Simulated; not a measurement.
**K2BrCl: what symmetry allows forces and stress to be**

```
CELL_PARAMETERS angstrom
2.31256 1.44952 7.41836
-2.31256 1.44952 7.41836
0.00000 -2.75031 7.39213
ATOMIC_POSITIONS crystal
K 0.74726 0.76193 0.73181
K 0.23807 0.25274 0.26819
Br 0.50029 0.49971 0.50000
Cl 0.01438 0.98562 0.00000
```

Computed with an electronic-structure code, DFT PBE, scalar-relativistic, plane waves, PAW.

Cutoff 420 eV; k points 6×6×6 on the computed 4-atom cell (Γ-centred); Gaussian smearing, width 0.02 eV; no spin polarisation.

This distorted cell has space group C2, with 2 operations.

Question: Without a calculation: in which directions can each atom feel a force?

Answer: A force must be left unchanged by every operation that keeps its atom in place, so it lies in the space that those operations leave fixed. Atoms that the group maps onto each other feel forces of one size.
```tsv
atom	site symmetry	operations at the site	equivalent to atom	allowed force (Cartesian)
K1	1	1	1	any direction
K2	1	1	1	any direction
Br3	2	2	3	along (1.00, 0.00, 0.00)
Cl4	2	2	4	along (1.00, 0.00, 0.00)
```

That leaves 5 independent force components of 12, tied by 1 condition that the forces sum to zero, so 4 remain. A relaxation in this cell that keeps the symmetry moves the atoms in these directions alone.

Question: And the stress tensor?

Answer: It must be invariant under the point group, which leaves 4 independent components: xz, xy vanish.

Question: Do the computed values obey this?

Answer: Yes. Forces (eV/Å):
```
K1   0.057 -0.069 -0.052
K2   0.057  0.069  0.052
Br3 -0.036  0.000  0.000
Cl4 -0.077  0.000  0.000
```

Stress (GPa, compression positive, xx yy zz yz xz xy): -0.10 -0.92 0.03 0.01 0.00 0.00. The program imposes the same operations on density, forces and stress, so this confirms the analysis and is no independent test of the calculation.

Cost: the PBE single point behind this (4 atoms in its input) took 44 s of wall time on one thread (processor not recorded). Command: `dft run input.yaml --threads 1 --pin off --max-ram 1331MiB --backend cpu --events-out ev --progress --plain --runs-dir out`. The program was a development build.
